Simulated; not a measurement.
A plane-wave DFT run (scalar-relativistic PAW potentials unless the input names others): input and command.

```yaml
crystal:
  lattice:
    - [2.9474928546, 0.0, 0.0]
    - [0.0, 2.9474928546, 0.0]
    - [0.0, 0.0, 4.56814048]
  atoms:
    - { symbol: Ti, position: [0.5, 0.0, 0.5] }
    - { symbol: Ti, position: [0.0, 0.5, 0.0] }
    - { symbol: H, position: [0.0, 0.0, 0.25] }
    - { symbol: H, position: [0.0, 0.0, 0.75] }
basis:
  ecutwfc: 420
kpoints:
  mp_grid: { grid: [1, 1, 1] }
hamiltonian:
  xc: pbe
scf:
  occupations: { method: gaussian, width: 0.1 }
  max_iter: 50
output:
  forces: true
  eigenvalues: true
  stress: true
relax:
  adjacent_minimum: "off"
  f_tol: 0.01
  max_steps: 80
  cell: { stress_tol: 0.05 }
```

```bash
dft run input.yaml --threads 1 --pin off --max-ram 2560MiB --backend cpu --events-out ev --progress --plain --runs-dir out
```

Abridged log:
```
Basis set: ecut = 420 eV, 763 PW (Γ), exchange–correlation on 40×40×64 points (8 copies of the dense FFT grid, shifted against one another)
Bands: 17, of which v1, the nominal top of the filled ones, is band 13 counted from 1 (12 counted from 0)
Symmetry: 16 space group operations
k-points: 1
SCF iter   1: F=—  HF=-5036.046653 eV  |F-HF|=—  |Δ(HF+E_count)|=         —  Δρ=1.05e-1  dr2=2.20e0  ethr=1.77e-3  ⟨swp⟩=3.0  Hψ=71  notcnv=0
SCF iter   2: F=—  HF=-5035.652826 eV  |F-HF|=—  |Δ(HF+E_count)|=   3.94e-1  Δρ=4.06e-2  dr2=2.87e-1  ethr=1.77e-3  ⟨swp⟩=3.0  Hψ=40  notcnv=0
SCF iter   3: F=—  HF=-5035.655453 eV  |F-HF|=—  |Δ(HF+E_count)|=   2.63e-3  Δρ=2.13e-2  dr2=9.17e-2  ethr=1.10e-3  ⟨swp⟩=2.0  Hψ=24  notcnv=0
SCF iter   4: F=—  HF=-5035.718480 eV  |F-HF|=—  |Δ(HF+E_count)|=   6.30e-2  Δρ=3.73e-2  dr2=2.89e-1  ethr=3.53e-4  ⟨swp⟩=2.0  Hψ=33  notcnv=0  recentre
SCF iter   5: F=—  HF=-5035.648400 eV  |F-HF|=—  |Δ(HF+E_count)|=   7.01e-2  Δρ=1.55e-2  dr2=4.53e-2  ethr=3.53e-4  ⟨swp⟩=3.0  Hψ=41  notcnv=0
SCF iter   6: F=—  HF=-5035.646033 eV  |F-HF|=—  |Δ(HF+E_count)|=   2.37e-3  Δρ=1.27e-2  dr2=3.05e-2  ethr=1.74e-4  ⟨swp⟩=1.0  Hψ=17  notcnv=0
SCF iter   7: F=—  HF=-5035.642240 eV  |F-HF|=—  |Δ(HF+E_count)|=   3.79e-3  Δρ=6.40e-3  dr2=7.86e-3  ethr=1.17e-4  ⟨swp⟩=1.0  Hψ=17  notcnv=0
SCF iter   8: F=—  HF=-5035.640987 eV  |F-HF|=—  |Δ(HF+E_count)|=   1.25e-3  Δρ=5.30e-4  dr2=5.31e-5  ethr=3.02e-5  ⟨swp⟩=1.0  Hψ=17  notcnv=0
   ...
SCF iter   5: F=-5043.256460 eV  HF=-5043.256460 eV  |F-HF|=3.58e-10  |Δ(HF+E_count)|=   2.35e-8  Δρ=1.80e-6  dr2=6.53e-10  ethr=1.45e-10  ⟨swp⟩=2.0  Hψ=23  notcnv=0
SCF iter   6: F=-5043.256460 eV  HF=-5043.256460 eV  |F-HF|=5.55e-11  |Δ(HF+E_count)|=  4.21e-10  Δρ=5.31e-7  dr2=4.28e-11  ethr=2.51e-12  ⟨swp⟩=1.0  Hψ=54  notcnv=0
SCF 22 converged in 6 iterations: F = -5043.256460 eV  dr2 = 4.28e-11
relax step  22: F+E_penalty+E_count = -5043.25646035 eV  Δ(F+E_penalty+E_count) = -4.616e-5 eV  max|allowed force component| = 3.988e-28 eV/Å  Δτ_max = 0.0000 Å  P = +0.014 GPa  Ω = 47.831 Å³  energy of the carried Pulay correction = -2.450e-4 eV  (6 SCF iters, dr2 threshold 3.51e-7 eV, accepted)
SCF iter   1: F=—  HF=-5043.257032 eV  |F-HF|=—  |Δ(HF+E_count)|=         —  Δρ=1.45e-4  dr2=4.59e-7  ethr=8.29e-9  ⟨swp⟩=4.0  Hψ=112  notcnv=0
SCF iter   2: F=—  HF=-5043.257010 eV  |F-HF|=—  |Δ(HF+E_count)|=   2.16e-5  Δρ=7.29e-5  dr2=1.12e-7  ethr=1.77e-9  ⟨swp⟩=2.0  Hψ=19  notcnv=0
SCF iter   3: F=—  HF=-5043.257021 eV  |F-HF|=—  |Δ(HF+E_count)|=   1.03e-5  Δρ=5.79e-6  dr2=1.19e-8  ethr=4.31e-10  ⟨swp⟩=2.0  Hψ=22  notcnv=0
SCF iter   4: F=—  HF=-5043.257021 eV  |F-HF|=—  |Δ(HF+E_count)|=   1.98e-9  Δρ=1.90e-6  dr2=8.78e-10  ethr=4.57e-11  ⟨swp⟩=1.0  Hψ=17  notcnv=0
SCF iter   5: F=—  HF=-5043.257021 eV  |F-HF|=—  |Δ(HF+E_count)|=   1.38e-9  Δρ=4.21e-7  dr2=4.09e-11  ethr=3.38e-12  ⟨swp⟩=2.0  Hψ=19  notcnv=0
SCF iter   6: F=-5043.257021 eV  HF=-5043.257021 eV  |F-HF|=9.09e-13  |Δ(HF+E_count)|=  4.82e-11  Δρ=4.23e-8  dr2=2.85e-13  ethr=1.00e-12  ⟨swp⟩=3.0  Hψ=49  notcnv=0
SCF 23 converged in 6 iterations: F = -5043.257021 eV  dr2 = 2.85e-13
SCF converged after 6 iterations
Free energy (F): -5043.257021 eV
Harris-Foulkes:  -5043.257021 eV  (|F-HF|=9.09e-13)
Internal energy: -5043.144933 eV  (E = F + TS)
E sigma→0 (E₀):  -5043.200977 eV
Entropy (-TS):   -0.112088 eV (-28.022 meV/atom)
Fermi energy:    7.274951 eV
--- Forces (eV/Å), atoms counted from 1 ---
  atom   1  Ti     0.00000000     0.00000000     0.00000000
  atom   2  Ti     0.00000000     0.00000000     0.00000000
  atom   3  H      0.00000000     0.00000000     0.00000000
  atom   4  H      0.00000000     0.00000000     0.00000000
--- Stress (GPa, compression-positive) ---
        0.000578       0.000000       0.000000
        0.000000       0.000578       0.000000
        0.000000       0.000000       0.025575
  P = ⅓ Tr σ = 0.0089 GPa (0.089 kbar)
--- Relaxed structure (20 steps of the walk, 20 accepted, 3 SCFs on fresh bases) ---
  F+E_penalty+E_count = -5043.25702058 eV   max|allowed force component| = 4.796e-28 eV/Å   (the final SCF, on the basis selected at the relaxed cell)
  cell:  # Å, volume = 47.8308 Å³
    - [2.46568024, 0.0, 0.0]
    - [0.0, 2.46568024, 0.0]
    - [0.0, 0.0, 7.86745951]
  atoms:
    - { symbol: Ti, position: [0.5, 0.0, 0.5] }
    - { symbol: Ti, position: [0.0, 0.49999999, 0.0] }
    - { symbol: H, position: [0.0, 0.0, 0.25] }
    - { symbol: H, position: [0.0, 0.0, 0.75] }
```

Problem. What is wrong with this input?

Solution. The fault is one k-point for a small cell (kpoints.mp_grid.grid: [16, 16, 10] → [1, 1, 1], the first being the value of the sound run). Setting it back cures it. The run converged all the same, with an energy at zero smearing 2.7 eV/atom below the reference's, a relaxed volume of 11.96 Å³/atom, pressure 0.01 GPa, largest force 0.000 eV/Å, gap on the mesh 0.02 eV, so convergence alone doesn't show that an input is right. A reference run from the same start on usual settings converged, and the end of its own relaxation has a relaxed volume of 10.00 Å³/atom, pressure 0.00 GPa, largest force 0.000 eV/Å, no gap on the mesh.

The run took 43 s on 1 thread of Intel(R) Xeon(R) Processor @ 2.50GHz (Skylake/Cascade Lake) (shared host), peak memory 0.29 GiB.